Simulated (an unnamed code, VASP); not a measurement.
One calculation of SnS2, two programs

Contents of INCAR:

```
PREC     = Accurate       # precision mode
ENCUT    = 520            # plane-wave cutoff, eV
EDIFF    = 1E-6           # SCF threshold, eV
ISMEAR   = 0              # smearing method
SIGMA    = 0.05           # smearing width, eV
LREAL    = F              # projectors in reciprocal space
LASPH    = T              # aspherical terms in the spheres
NELM     = 100            # most SCF steps
ALGO     = Normal         # electronic algorithm
ISIF     = 2              # what is computed and relaxed
LWAVE    = F              # write WAVECAR
LCHARG   = T              # write CHGCAR
LDIPOL   = T            
IDIPOL   = 3            
DIPOL    = 0.5 0.5 0.255
GGA      = PE             # functional
IVDW     = 12             # dispersion correction
LELF     = T              # ELF
LVHAR    = T            
LVACPOTAV= T            
NBANDS   = 20             # bands
```

The input KPOINTS:

```
Automatic mesh
0
Gamma
  9 9 1
```

File POSCAR:

```
SnS2
1.0
    3.6646491200      0.0000000000      0.0000000000
   -1.8323245600      3.1736792339      0.0000000000
    0.0000000000      0.0000000000     23.4365428190
S Sn
2 1
Direct
    0.0000000000      0.0000000000      0.1920078415
    0.6666666667      0.3333333333      0.3186592608
    0.3333333333      0.6666666667      0.2553340269
```

Input for the unnamed code:

```yaml
crystal:
  lattice:
    - [3.6646491341, 0.0, 0.0]
    - [-1.832324567, 3.1736792461, 0.0]
    - [0.0, 0.0, 23.4365428626]
  atoms:
    - { symbol: S, position: [0.0, 0.0, 0.1920078412] }
    - { symbol: Sn, position: [0.3333333333, 0.6666666667, 0.2553340243] }
    - { symbol: S, position: [0.6666666667, 0.3333333333, 0.3186592611] }
basis:
  ecutwfc: 420
kpoints:
  mp_grid: { grid: [9, 9, 1] }
hamiltonian:
  xc: pbe
  dispersion: d3bj
scf:
  occupations: { method: gaussian, width: 0.05 }
output:
  forces: true
  eigenvalues: true
efield:
  axis: 3
  dipole_correction: true
  ramp_width: 0.04
```

Alike in both runs: task single point; functional PBE; dispersion D3(BJ); k mesh 9 × 9 × 1; occupations gaussian, width 0.05 eV; no spin polarisation.

|  | VASP | unnamed code |
| --- | --- | --- |
| version | VASP 6.6.1 | unnamed code |
| potentials or method | VASP PAW PBE potentials, release 64 (S, Sn_d) | scalar-relativistic, plane waves, PAW |
| plane-wave cutoff (eV) | 520 | 420 |
| valence electrons in the cell | 26 | 26 |

The unnamed code gave:

```
gap on the k mesh at the Fermi level (eV) : 1.64
least direct gap on the mesh (eV)         : 1.88
rms of the force components (eV/Å)        : 0.001
```

**Question.** Which values does VASP return?

**Answer.** gap on the k mesh at the Fermi level (eV): 1.63; least direct gap on the mesh (eV): 1.88; rms of the force components (eV/Å): 0.004.

The functional is the same, so the differences come from potentials, cutoffs and numerics.

Caveats: spin-orbit coupling is left out, which moves the levels of the heavy elements.
